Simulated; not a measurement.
## Two inputs for CaF2 with Na replacing Ca

This input was run with an electronic-structure code:

```yaml
crystal:
  lattice:
    - [0.0, 5.462, 5.462]
    - [5.462, 0.0, 5.462]
    - [5.462, 5.462, 0.0]
  atoms:
    - { symbol: Na, position: [0.0, 0.0, 0.0] }
    - { symbol: Ca, position: [0.0, 0.0, 0.5] }
    - { symbol: Ca, position: [0.0, 0.5, 0.0] }
    - { symbol: Ca, position: [0.0, 0.5, 0.5] }
    - { symbol: Ca, position: [0.5, 0.0, 0.0] }
    - { symbol: Ca, position: [0.5, 0.0, 0.5] }
    - { symbol: Ca, position: [0.5, 0.5, 0.0] }
    - { symbol: Ca, position: [0.5, 0.5, 0.5] }
    - { symbol: F, position: [0.125, 0.125, 0.125] }
    - { symbol: F, position: [0.125, 0.125, 0.625] }
    - { symbol: F, position: [0.125, 0.625, 0.125] }
    - { symbol: F, position: [0.125, 0.625, 0.625] }
    - { symbol: F, position: [0.625, 0.125, 0.125] }
    - { symbol: F, position: [0.625, 0.125, 0.625] }
    - { symbol: F, position: [0.625, 0.625, 0.125] }
    - { symbol: F, position: [0.625, 0.625, 0.625] }
    - { symbol: F, position: [0.375, 0.375, 0.375] }
    - { symbol: F, position: [0.375, 0.375, 0.875] }
    - { symbol: F, position: [0.375, 0.875, 0.375] }
    - { symbol: F, position: [0.375, 0.875, 0.875] }
    - { symbol: F, position: [0.875, 0.375, 0.375] }
    - { symbol: F, position: [0.875, 0.375, 0.875] }
    - { symbol: F, position: [0.875, 0.875, 0.375] }
    - { symbol: F, position: [0.875, 0.875, 0.875] }
total_charge: -2
kpoints:
  mp_grid: { grid: [3, 3, 3] }
scf:
  occupations: { method: fermi_dirac, width: 0.01 }
hamiltonian:
  xc: pbe
  pseudopotentials: { kind: paw }
  dispersion: d3bj
output:
  forces: true
  stress: true
  populations: true
  efg:
    quadrupole_moments_barn: { Na: 0.104, Ca: -0.0408 }
    contact_densities: true
```

It converged. Of its output the block on the nuclei alone is shown, without the SCF iterations, energies, forces and stress (one atom of each set):

```
--- PAW observables at the nuclei: V_zz in 10²¹ V/m², potentials from the cell's mean, atoms counted from 1 ---
  atom   1  Na V_zz =    -0.000000   η = 0.0000   by run symmetry: forbidden   C_q = -0.0000 MHz
            electrostatic potential = -979.597395 V   contact ρ = 5904.583581 e/Å³
  atom   2  Ca V_zz =    +0.727383   η = 0.5842   by run symmetry: allowed   C_q = -0.7176 MHz
            electrostatic potential = -2213.441523 V   contact ρ = 41254.028003 e/Å³
  atom   8  Ca V_zz =    +0.000000   η = 0.0000   by run symmetry: forbidden   C_q = -0.0000 MHz
            electrostatic potential = -2213.054718 V   contact ρ = 41254.628542 e/Å³
  atom   9  F  V_zz =    -1.342365   η = 0.0000   by run symmetry: allowed
            electrostatic potential = -737.796351 V   contact ρ = 3127.205501 e/Å³
  atom  12  F  V_zz =    +0.005827   η = 0.0000   by run symmetry: allowed
            electrostatic potential = -737.072503 V   contact ρ = 3127.320544 e/Å³
```

Q: Can these gradients be trusted, and how do they compare with a run on standard settings?

A: Only as results of these settings. Against the standard input the change is `hamiltonian.dispersion`: not typed → d3bj; `total_charge`: -1 → -2. A site carries the number of its first atom; V_zz in 10²¹ V/m².

| site | atom | V_zz standard | η standard | V_zz here | η here |
| --- | --- | --- | --- | --- | --- |
| Na | 1 | 0.00 | – | 0.00 | – |
| Ca2 | 2 | -0.73 | 0.92 | 0.73 | 0.58 |
| F9 | 9 | -1.21 | 0.00 | -1.34 | 0.00 |
| F12 | 12 | 0.17 | 0.00 | 0.006 | 0.00 |

The largest change of V_zz along a kept axis is on F12, from 0.17 to 0.006. On Ca2 the largest principal value lies along another axis in the second run, so the two V_zz can't be compared directly. Other sites without a gradient aren't listed. The dispersion term itself leaves the density as it is. The changed cell holds a charge of -2 on a uniform background, so it isn't the same centre. It has an odd number of electrons and no spin polarisation, so the extra carrier is shared by both spins and spread out, where a real one carries spin and can localise. The gap no longer holds the Fermi energy in the changed run, so its gradients also hang on the k-mesh and the smearing. SCF iterations: 9 and 10.

On the reference run: The defect repeats with the cell of 24 atoms, so it feels its images: sites between two images don't show the values beside a lone defect, and zeros or small values of η there can come from the images' arrangement. A uniform background compensates the cell's charge. The neighbours have not yet relaxed around the defect (largest force 0.54 eV/Å), so a real crystal will differ.

Run times: of two timed runs behind this (inputs of 24 atoms), the shorter needed 9.5 s of wall time and the longer 10 s, on one thread of Intel Xeon 6975P-C (Granite Rapids). Launch command: `dft run input.yaml --threads 1 --pin off --max-ram 2560MiB --backend cpu --events-out ev --progress --plain --runs-dir out`. The hosts were shared, so the times are rough. The program was a development build.
